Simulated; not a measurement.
**Sn₂Ir: do energies and stresses tell the same story?**

Computed with an electronic-structure code, DFT PBE, scalar-relativistic, plane waves, PAW.

Plane waves to 420 eV, a k mesh through Γ of 12×12×12 on the computed 3-atom cell and Gaussian smearing (0.10 eV); no spin polarisation.

Relaxed cell: Fm-3m, a = 6.436 Å, b = 6.436 Å, c = 6.436 Å, α = 90.00°, β = 90.00°, γ = 90.00°, 3 atoms in the primitive cell. Whether it is the stable form of this composition wasn't checked.

Energies at zero smearing and pressures from the stress tensor, at volumes with shape and atoms relaxed:
```csv
V (Å³/atom),E − E(first) (meV/atom),P (GPa)
19.551,0.00,19.64
20.217,-67.59,13.16
20.884,-110.73,7.90
21.550,-134.21,3.57
22.217,-141.39,-0.04
22.883,-134.94,-3.04
23.550,-117.07,-5.55
24.438,-78.46,-8.28
```

Question: Check P = −dE/dV between neighbouring volumes, and get the bulk modulus from the pressures alone.

Answer: With 1 eV/Å³ = 160.2 GPa:
| middle V (Å³/atom) | −ΔE/ΔV (GPa) | mean P (GPa) |
| --- | --- | --- |
| 19.884 | 16.248 | 16.398 |
| 20.550 | 10.371 | 10.529 |
| 21.217 | 5.644 | 5.734 |
| 21.883 | 1.725 | 1.768 |
| 22.550 | -1.550 | -1.536 |
| 23.216 | -4.295 | -4.293 |
| 23.994 | -6.961 | -6.913 |

The two differ by 0.16 GPa at most. The mean of two end pressures misses the average over a step by about ΔV² P″/12, up to 0.11 GPa here; with that taken off 0.07 GPa remains. The stress is the derivative of the free energy, not of the energy at zero smearing, and with free energies 0.01 GPa remains. Around V = 22.217 Å³/atom, the two neighbours give B = −V ΔP/ΔV = 22.217 × 6.61 / 1.333 = 110.2 GPa, against B0 = 109.6 GPa from the Birch–Murnaghan fit of the energies.

Spin–orbit coupling is left out, which can shift energies with elements as heavy as these.

Wall time of the runs with 3 atoms in the input, where recorded: PBE single point (8 runs), 5.6 to 47 s each; PBE cell relaxation, 40 s. They ran on one thread of Arm Neoverse V1. Launch command: `dft run input.yaml --threads 1 --pin off --max-ram 2560MiB --backend cpu --events-out ev --progress --plain --runs-dir out`. This isn't a like-for-like benchmark. The hosts were shared, so the times are rough. The program was a development build.
